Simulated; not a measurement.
ZnPt3, DFT, PBEsol, all-electron LAPW, scalar-relativistic, run on 1 thread of Arm Neoverse V1 on a shared host.

The cell comes from COD entry 1522607, which wasn't checked; take it as a given geometry. The listed cell was then made from it by scaling, straining or moving an atom.

Command: `dft run input.yaml --threads 1 --pin off --max-ram 4096MiB --backend cpu --events-out ev --progress --plain --runs-dir out`

```yaml
crystal:
  lattice:
    - [3.85407, 0.0, 0.0]
    - [0.0, 3.85407, 0.0]
    - [0.0, 0.0, 3.893]
  atoms:
    - { symbol: Zn, position: [0.0, 0.0, 0.0] }
    - { symbol: Pt, position: [0.0, 0.5, 0.5] }
    - { symbol: Pt, position: [0.5, 0.0, 0.5] }
    - { symbol: Pt, position: [0.5, 0.5, 0.0] }
kpoints:
  mp_grid: { grid: [9, 9, 9] }
  band_path:
    path:
      - [0.0, 0.0, 0.0]
      - [0.0, 0.5, 0.0]
      - [0.5, 0.5, 0.0]
      - [0.0, 0.0, 0.0]
      - [0.0, 0.0, 0.5]
      - [0.0, 0.5, 0.5]
      - [0.5, 0.5, 0.5]
      - [0.0, 0.0, 0.5]
      - [0.0, 0.5, 0.0]
    npoints: 5
scf:
  occupations: { method: fermi_dirac, width: 0.03 }
hamiltonian:
  xc: pbesol
  pseudopotentials: { kind: all_electron, lapw: { basis_error: 0.001 } }
output:
  forces: true
  stress: true
  eigenvalues: true
```

(1) How large is the problem that the program sets up?

(2) About how long does it take, and how much memory does it use?

## Answers

(1) 75 irreducible k-points, 619 plane waves at Γ, 88 bands.

(2) 3.8 min of wall time for 13 SCF iterations, with a peak of 1.1 GiB. Times on shared machines scatter by tens of per cent.
